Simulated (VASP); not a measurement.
Here is a VASP 6.6.1 calculation.

POSCAR

```
CaHBr
1.0
    3.8580000000      0.0000000000      0.0000000000
    0.0000000000      3.8580000000      0.0000000000
    0.0000000000      0.0000000000      7.9110000000
Br Ca H
2 2 2
Direct
    0.5000000000      0.0000000000      0.3300000000
    0.0000000000      0.5000000000      0.6700000000
    0.5000000000      0.0000000000      0.8600000000
    0.0000000000      0.5000000000      0.1400000000
    0.5000000000      0.5000000000      0.0000000000
    0.0000000000      0.0000000000      0.0000000000
```

File INCAR.step1:

```
SYSTEM = CaHBr
PREC = Accurate
ENCUT = 520
EDIFF = 1E-5
ISMEAR = 0
SIGMA = 0.02
LREAL = .False.
LASPH = .True.
NELM = 80
ALGO = Normal
ISIF = 2
LWAVE = .True.
LCHARG = .False.
NBANDS = 27
GGA = PE
KPAR = 4
```

File INCAR.step2:

```
SYSTEM = CaHBr
PREC = Accurate
ENCUT = 520
EDIFF = 1E-6
ISMEAR = 0
SIGMA = 0.02
LREAL = .False.
LASPH = .True.
NELM = 80
ALGO = Normal
ISIF = 2
LWAVE = .False.
LCHARG = .False.
GGA = PE
LHFCALC = .True.
AEXX = 0.25
PRECFOCK = Fast
HFRCUT = -1
NBANDS = 27
ISTART = 1
KPAR = 4
```

KPOINTS

```
Automatic mesh
0
Gamma
  4 4 2
  0 0 0
```

Contents of KPOINTS_OPT:

```
path GXMGZRAZ,XR,MA
10
line-mode
reciprocal
 0.0000000000  0.0000000000  0.0000000000  G
 0.0000000000  0.5000000000  0.0000000000  X

 0.0000000000  0.5000000000  0.0000000000  X
 0.5000000000  0.5000000000  0.0000000000  M

 0.5000000000  0.5000000000  0.0000000000  M
 0.0000000000  0.0000000000  0.0000000000  G

 0.0000000000  0.0000000000  0.0000000000  G
 0.0000000000  0.0000000000  0.5000000000  Z

 0.0000000000  0.0000000000  0.5000000000  Z
 0.0000000000  0.5000000000  0.5000000000  R

 0.0000000000  0.5000000000  0.5000000000  R
 0.5000000000  0.5000000000  0.5000000000  A

 0.5000000000  0.5000000000  0.5000000000  A
 0.0000000000  0.0000000000  0.5000000000  Z

 0.0000000000  0.5000000000  0.0000000000  X
 0.0000000000  0.5000000000  0.5000000000  R

 0.5000000000  0.5000000000  0.0000000000  M
 0.5000000000  0.5000000000  0.5000000000  A
```

Potentials or basis: VASP PAW PBE potentials, release 64 (Br, Ca_sv, H).

Command:

```console
$ cat potpaw_PBE.64/Br/POTCAR potpaw_PBE.64/Ca_sv/POTCAR potpaw_PBE.64/H/POTCAR > POTCAR
$ cp INCAR.step1 INCAR
$ mpirun -np 4 vasp_std > vasp.out
$ cp INCAR.step2 INCAR
$ mpirun -np 4 vasp_std > vasp.out
```

Problem. Predict the band gap along the path.

Solution. 5.59 eV, indirect (least direct gap 6.01 eV).

Problem. What does it give for the largest force?

Solution. 1.265 eV/Å.

Forces on the atoms (eV/Å):
```
Br   0.000  0.000 -0.598
Br   0.000  0.000  0.598
Ca   0.000  0.000 -1.265
Ca   0.000  0.000  1.265
H    0.000  0.000  0.000
H    0.000  0.000  0.000
```

Caveat: the PAW data sets were made with another functional, which shifts forces and pressure a little.

Timing: the PBE0 band structure behind this (6 atoms in its input) took 15 min on 4 MPI ranks of AMD EPYC 9R45 (Zen 5). The host was shared, so the time is rough.
